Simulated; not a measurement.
Computed with an electronic-structure code, DFT PBE, scalar-relativistic, plane waves, PAW. All cells share a 420 eV cutoff and Γ-centred k meshes spaced at most about 0.3 Å⁻¹ (about 0.25 or finer for metals, 2π included). Spin is collinear.

Temperature and zero-point effects are left out.

Compare these two cells of FePt, each relaxed at this level.

A. (parallel moments up to 3.1 μB)

```cif
data_structure
_symmetry_space_group_name_H-M 'Pm-3m'
_symmetry_Int_Tables_number 221
_cell_length_a 3.0593
_cell_length_b 3.0593
_cell_length_c 3.0593
_cell_angle_alpha 90.000
_cell_angle_beta 90.000
_cell_angle_gamma 90.000
_cell_volume 28.63
loop_
_atom_site_label
_atom_site_type_symbol
_atom_site_symmetry_multiplicity
_atom_site_Wyckoff_symbol
_atom_site_fract_x
_atom_site_fract_y
_atom_site_fract_z
_atom_site_occupancy
Fe1 Fe 1 a 0.00000 0.00000 0.00000 1
Pt1 Pt 1 b 0.50000 0.50000 0.50000 1
```

B. (parallel moments up to 2.9 μB)

```cif
data_structure
_symmetry_space_group_name_H-M 'R-3m:H'
_symmetry_Int_Tables_number 166
_cell_length_a 2.7309
_cell_length_b 2.7309
_cell_length_c 13.1286
_cell_angle_alpha 90.000
_cell_angle_beta 90.000
_cell_angle_gamma 120.000
_cell_volume 84.79
loop_
_atom_site_label
_atom_site_type_symbol
_atom_site_symmetry_multiplicity
_atom_site_Wyckoff_symbol
_atom_site_fract_x
_atom_site_fract_y
_atom_site_fract_z
_atom_site_occupancy
Fe1 Fe 3 a 0.00000 0.00000 0.00000 1
Pt1 Pt 3 b 0.66667 0.33333 0.83333 1
```

Question: Which is lower in energy, and by how much?

Answer: B is lower, by 59 meV/atom. A has the caesium chloride type, space group Pm-3m (No. 221), 14.3 Å³/atom and no gap on its mesh; B has the CuPt (L1_1) type, space group R-3m (No. 166), 14.1 Å³/atom and no gap. Counting all near atoms (those within 1.25 times the shortest distance at each site; a plus sign parts nearer from farther groups), A has Fe 8+6, Pt 8+6 and B has Fe 12, Pt 12. In A, around Fe lie 8 Pt at 2.65 Å and 6 Fe at 3.06 Å; Pt has 8 Fe at 2.65 Å and 6 Pt at 3.06 Å. In B, around Fe lie 6 Pt at 2.70 Å and 6 Fe at 2.73 Å; Pt is surrounded by 6 Fe at 2.70 Å and 6 Pt at 2.73 Å. Both come from invented guesses. The lowest form computed isn't among them: it has the CuAu (L1_0) type, space group P4/mmm (No. 123), 14.0 Å³/atom, is reached from a cell as deposited in COD and lies 113 meV/atom below the best shown.

These runs have no spin–orbit coupling, which can matter for Pt. Another magnetic order may lie lower. Cells relaxed within their symmetry can be saddle points. Some types were kept out of the candidates beforehand, so the set may lack a known form.

The layered close-packed arrangement B beats the caesium chloride type by 59 meV/atom, even though A gives each atom more unlike neighbours, and at shorter distance. Counting Fe–Pt contacts therefore can't explain this ordering. The likelier cause is the filling of the shared d band: with the average electron count of a late transition metal, FePt tends towards an fcc-like packing rather than a bcc-like one, and B is also slightly denser.

Within the fcc-derived family, chemical order then decides. The CuAu type has more Fe–Pt nearest neighbours than the CuPt type, which favours Fe 3d–Pt 5d hybridisation and probably accounts for much of its 113 meV/atom advantage over B. Its place as the lowest form computed agrees with the known ordered phase of equiatomic FePt. A tetragonal strain links the caesium chloride type to that phase, so A may owe its survival to the imposed cubic symmetry. The comparison at fixed composition doesn't test stability against separation into Fe-rich and Pt-rich phases.
